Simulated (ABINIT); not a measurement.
# TePt (R-3m) in ABINIT: equation of state

Aim: energy against volume of TePt in PBEsol, for its equilibrium volume and stiffness.

All numbers are computed with ABINIT 10.8.3 (patched build); they aren't measurements. Logs are shortened: lines on timing, memory, paths and dates and some standing lists are left out, and cuts for length are marked. The log counts tension as positive stress, the text compression.

**1. Starting point**

The structure is trigonal, space group R-3m (No. 166). Conventional cell: a = 3.963 Å, b = 3.963 Å, c = 19.983 Å, α = 90.00°, β = 90.00°, γ = 120.00°. Around Pt (site symmetry 3m) lie 3 Te at 2.59 Å and 3 Pt at 2.72 Å. Te (site symmetry 3m) has 3 Pt at 2.59 Å as nearest neighbours.

**2. Equation of state, PBEsol**

run.abi reads:

```
ndtset 7
getwfk -1
scalecart1 3*0.9795861087
scalecart2 3*0.9864848297
scalecart3 3*0.9932883884
scalecart4 3*1.0000000000
scalecart5 3*1.0066227096
scalecart6 3*1.0131594038
scalecart7 3*1.0196128224

pp_dirpath "./"
pseudos "Pt.GGA_PBE-JTH.xml, Te.GGA_PBE-JTH.xml"

acell 3*1.0 Angstrom
rprim
     1.9815661262     1.1440577364     6.6610334788
    -1.9815661262     1.1440577364     6.6610334788
     0.0000000000    -2.2881154728     6.6610334788
ntypat 2
znucl 78 52
natom 4
typat 1 1 2 2
xred
     0.1296666667     0.1296666667     0.1296666667
     0.8703333333     0.8703333333     0.8703333333
     0.4020000000     0.4020000000     0.4020000000
     0.5980000000     0.5980000000     0.5980000000

ecut 16.0
pawecutdg 32.0
pawxcdev 0

kptopt 1
ngkpt 8 8 8
nshiftk 1
shiftk 0.0 0.0 0.0

ixc -116133

nband 20
occopt 3
tsmear 0.00183747

nstep 100
tolvrs 1.0e-9

iomode 3
prtwf 1
prtden 0
prteig 0
prtebands 0
```

Potentials or basis: JTH PAW PBE v2.0.

Run with:

```console
$ abinit run.abi > log 2>&1
```

run.abo:

```text
.Version 10.8.3 of ABINIT
 DATASET    1 : space group R-3 m (#166); Bravais hR (rhombohedral)
================================================================================
 Values of the parameters that define the memory need for DATASET  1.
     intxc =       0    ionmov =       0      iscf =      17    lmnmax =      18
     lnmax =       6     mgfft =      48  mpssoang =       3    mqgrid =    3001
     natom =       4  nloc_mem =       2    nspden =       1   nspinor =       1
    nsppol =       1      nsym =      12    n1xccc =       1    ntypat =       2
    occopt =       3   xclevel =       2
       mpw =        1786          nfft =      110592          nkpt =          65
 PAW method is used; the additional fine FFT grid is defined by:
   mgfftf=        72    nfftf =    373248
================================================================================
================================================================================
[... 71 lines left out ...]
 DATASET    7 : space group R-3 m (#166); Bravais hR (rhombohedral)
================================================================================
 Values of the parameters that define the memory need for DATASET  7.
     intxc =       0    ionmov =       0      iscf =      17    lmnmax =      18
     lnmax =       6     mgfft =      50  mpssoang =       3    mqgrid =    3001
     natom =       4  nloc_mem =       2    nspden =       1   nspinor =       1
    nsppol =       1      nsym =      12    n1xccc =       1    ntypat =       2
    occopt =       3   xclevel =       2
       mpw =        1994          nfft =      125000          nkpt =          65
 PAW method is used; the additional fine FFT grid is defined by:
   mgfftf=        72    nfftf =    373248
================================================================================
================================================================================

--------------------------------------------------------------------------------
------------- Echo of variables that govern the present computation ------------
--------------------------------------------------------------------------------
 -outvars: echo values of preprocessed input variables --------
            acell      1.8897261259E+00  1.8897261259E+00  1.8897261259E+00 Bohr
              amu      1.95080000E+02  1.27600000E+02
             ecut      1.60000000E+01 Hartree
           getwfk          -1
                       outvar_i_n : Printing only first  50 k-points.
              ixc     -116133
           jdtset        1    2    3    4    5    6    7
                       outvar_i_n : Printing only first  50 k-points.
         kptrlatt        8    0    0      0    8    0      0    0    8
          kptrlen1     5.86908011E+01
          kptrlen2     5.91041302E+01
          kptrlen3     5.95117578E+01
          kptrlen4     5.99138765E+01
          kptrlen5     6.03106687E+01
          kptrlen6     6.07023074E+01
          kptrlen7     6.10889567E+01
            natom           4
            nband          20
           ndtset           7
            ngfft1         48      48      48
            ngfft2         48      48      48
            ngfft3         48      48      48
            ngfft4         48      48      48
            ngfft5         50      50      50
            ngfft6         50      50      50
            ngfft7         50      50      50
          ngfftdg          72      72      72
             nkpt          65
            nstep         100
             nsym          12
           ntypat           2
                       prtocc : prtvol=0, do not print more k-points.
           occopt           3
        pawecutdg      3.20000000E+01 Hartree
         pawxcdev           0
           prtden           0
        prtebands           0
           prteig           0
            rprim1     1.9411146507E+00  1.1207030661E+00  6.5250558654E+00
                      -1.9411146507E+00  1.1207030661E+00  6.5250558654E+00
                       0.0000000000E+00 -2.2414061323E+00  6.5250558654E+00
            rprim2     1.9547849225E+00  1.1285956013E+00  6.5710084770E+00
[... 17 lines left out ...]
          spgroup         166
           tolvrs      1.00000000E-09
           tsmear      1.83747000E-03 Hartree
            typat      1  1  2  2
           useylm           1
                       outvars : Printing only first  50 k-points.
           xangst1    -4.7812852203E-18  9.4198203417E-18  2.5382467323E+00
                       2.8391249327E-16  1.1154216937E-16  1.7036920864E+01
                       3.9152099033E-17  4.3667997698E-17  7.8692173737E+00
                      -2.8390142405E-16  6.6910856825E-17  1.1705950223E+01
           xangst2     6.5563296169E-17 -1.2860637385E-17  2.5561222982E+00
                       8.5807176239E-17 -1.0074113849E-16  1.7156903133E+01
                      -1.1873132175E-17  4.7391526267E-17  7.9246362232E+00
                      -1.0562781248E-16 -4.7391526267E-17  1.1788389208E+01
           xangst3    -5.7287793080E-18  7.5067206364E-17  2.5737512851E+00
                       9.8488785191E-18 -3.1873159351E-16  1.7275230343E+01
                      -3.1070119063E-17 -1.7804845681E-16  7.9792906143E+00
                       6.3495237967E-18  2.5897520781E-17  1.1869691013E+01
           xangst4    -1.3188816858E-17 -1.2061575626E-17  2.5911420239E+00
                       5.0065980765E-17  2.1576555021E-17  1.7391958412E+01
                       4.7492314507E-18  3.5369846304E-17  8.0332063754E+00
                      -4.7492314507E-18  8.2131098346E-17  1.1949894061E+01
           xangst5    -3.0742269777E-18  2.1933178568E-17  2.6083024051E+00
[... 24 lines left out ...]
                       9.4610991871E-17  4.0773779730E-17  3.2866038193E+01
                       8.9747467503E-18  6.6839322630E-17  1.5180559962E+01
                      -8.9747467503E-18  1.5520528229E-16  2.2582027009E+01
            xcart5    -5.8094470367E-18  4.1447700564E-17  4.9289771991E+00
                      -4.9019164780E-18  2.7048430198E-17  3.3083700419E+01
                       7.2107390188E-17  3.9537652937E-17  1.5281096403E+01
                      -3.3707572145E-17  1.9173316287E-17  2.2731581216E+01
            xcart6    -3.8277100548E-18  2.6844328702E-17  4.9609844411E+00
                       4.7897691594E-17  6.3038678634E-17  3.3298535661E+01
                       9.8191261142E-17  3.2837562399E-16  1.5380327081E+01
                      -1.3251477022E-16 -1.4860960932E-16  2.2879193021E+01
            xcart7    -9.0694017540E-18  8.6965552274E-18  4.9925839201E+00
                       1.6550314508E-16 -3.1384834155E-17  3.3510633963E+01
                      -6.8311921099E-17  6.1252937079E-17  1.5478293589E+01
                       6.8311921099E-17 -6.1252937079E-17  2.3024924294E+01
             xred      1.2966666670E-01  1.2966666670E-01  1.2966666670E-01
                       8.7033333330E-01  8.7033333330E-01  8.7033333330E-01
                       4.0200000000E-01  4.0200000000E-01  4.0200000000E-01
                       5.9800000000E-01  5.9800000000E-01  5.9800000000E-01
            znucl       78.00000   52.00000

================================================================================

 chkinp: Checking input parameters for consistency, jdtset=   1.

 chkinp: Checking input parameters for consistency, jdtset=   2.
[... 36 lines left out ...]
 getcut: wavevector=  0.0000  0.0000  0.0000  ngfft=  72  72  72
         ecut(hartree)=     32.000   => boxcut(ratio)=   2.16900

--- Pseudopotential description ------------------------------------------------
- pspini: atom type   1  psp file is ./Pt.GGA_PBE-JTH.xml
 Pseudopotential format is: paw10
 basis_size (lnmax)=  6 (lmn_size= 18), orbitals=   0   0   1   1   2   2
 Spheres core radius: rc_sph= 2.51621648
 Shapefunction is SIN type: shapef(r)=[sin(pi*r/rshp)/(pi*r/rshp)]**2
 Radius for shape functions =  2.25451594
 Compensation charge density is not taken into account in XC energy/potential

- pspini: atom type   2  psp file is ./Te.GGA_PBE-JTH.xml
 Pseudopotential format is: paw10
 basis_size (lnmax)=  4 (lmn_size=  8), orbitals=   0   0   1   1
 Spheres core radius: rc_sph= 2.31107438
 Shapefunction is SIN type: shapef(r)=[sin(pi*r/rshp)/(pi*r/rshp)]**2
 Radius for shape functions =  2.10488624
 Compensation charge density is not taken into account in XC energy/potential

   9.09165801E+03                                ecore*ucvol(ha*bohr**3)
--------------------------------------------------------------------------------

================================================================================

--- !BeginCycle
iteration_state: {dtset: 1, }
solver: {iscf: 17, nstep: 100, nline: 4, wfoptalg: 10, }
tolerances: {tolvrs: 1.00E-09, }
...
[... 1409 lines left out ...]
-Cartesian components of stress tensor (GPa)         [Pressure= -5.4883E+00 GPa]
- sigma(1 1)=  5.77210367E+00  sigma(3 2)=  0.00000000E+00
- sigma(2 2)=  5.77210364E+00  sigma(3 1)=  0.00000000E+00
- sigma(3 3)=  4.92062668E+00  sigma(2 1)=  0.00000000E+00

== END DATASET(S) ==============================================================
================================================================================

 -outvars: echo values of variables after computation  --------
            acell      1.8897261259E+00  1.8897261259E+00  1.8897261259E+00 Bohr
           etotal1    -7.0847399846E+01
           etotal2    -7.0851447819E+01
           etotal3    -7.0854011592E+01
           etotal4    -7.0855260660E+01
           etotal5    -7.0855348990E+01
           etotal6    -7.0854409694E+01
           etotal7    -7.0852563021E+01
            fcart1    -1.6589598583E-18 -2.3210986205E-18  1.0156440807E-02
                      -7.5763617676E-20  4.0558220965E-18 -1.0156440807E-02
                       2.8171216557E-19 -1.1001870593E-19 -2.5203960903E-02
                       1.4530113104E-18 -1.6247047701E-18  2.5203960903E-02
            fcart2    -5.1079748886E-19 -4.3590003080E-18  9.5464157583E-03
                      -1.3676211944E-18 -2.3639632412E-18 -9.5464157583E-03
                       2.2871165902E-18  1.5366185898E-18 -1.8610700029E-02
                      -4.0869790689E-19  5.1863449595E-18  1.8610700029E-02
            fcart3    -1.4781375454E-18  1.6085582088E-18  8.9474560635E-03
                      -3.2200039162E-19  1.2032424464E-18 -8.9474560635E-03
[... 66 lines left out ...]
                       5.0065980765E-17  2.1576555021E-17  1.7391958412E+01
                       4.7492314507E-18  3.5369846304E-17  8.0332063754E+00
                      -4.7492314507E-18  8.2131098346E-17  1.1949894061E+01
           xangst5    -3.0742269777E-18  2.1933178568E-17  2.6083024051E+00
                      -2.5939824882E-18  1.4313412842E-17  1.7507140302E+01
                       3.8157587599E-17  2.0922424893E-17  8.0864079684E+00
                      -1.7837279002E-17  1.0146082030E-17  1.2029034739E+01
           xangst6    -2.0255369296E-18  1.4205406981E-17  2.6252399081E+00
                       2.5346366829E-17  3.3358632116E-17  1.7620826216E+01
                       5.1960577671E-17  1.7376889671E-16  8.1389185819E+00
                      -7.0123796461E-17 -7.8640818520E-17  1.2107147542E+01
           xangst7    -4.7993207215E-18  4.6020188366E-18  2.6419616322E+00
                       8.7580492648E-17 -1.6608138991E-17  1.7733063804E+01
                      -3.6149111854E-17  3.2413658381E-17  8.1907602254E+00
                       3.6149111854E-17 -3.2413658381E-17  1.2184265211E+01
             xred      1.2966666670E-01  1.2966666670E-01  1.2966666670E-01
                       8.7033333330E-01  8.7033333330E-01  8.7033333330E-01
                       4.0200000000E-01  4.0200000000E-01  4.0200000000E-01
                       5.9800000000E-01  5.9800000000E-01  5.9800000000E-01
 Calculation completed.
```

Run time: 31 min. Hardware: 1 thread of Arm Neoverse V2, shared host; peak memory 0.35 GiB.

What came out:

* Equilibrium volume: 22.91 Å³/atom
* Bulk modulus at fixed shape and positions: 132 GPa
* Pressure derivative of the bulk modulus: 5.2

Energy against volume, from the lowest point:
```tsv
volume (Å³/atom)	energy (meV/atom)
21.292	54.08
21.745	26.54
22.198	9.10
22.651	0.60
23.104	0.00
23.557	6.39
24.010	18.95
```

Caveat: pressures at fixed basis lie under the slope of the energies; the cell was scaled at fixed shape and fractional positions, which overstates the stiffness of a crystal with free parameters, most of all of layers and chains; the PAW data sets were made with another functional, which shifts forces and pressure a little; the atomic spheres overlap.
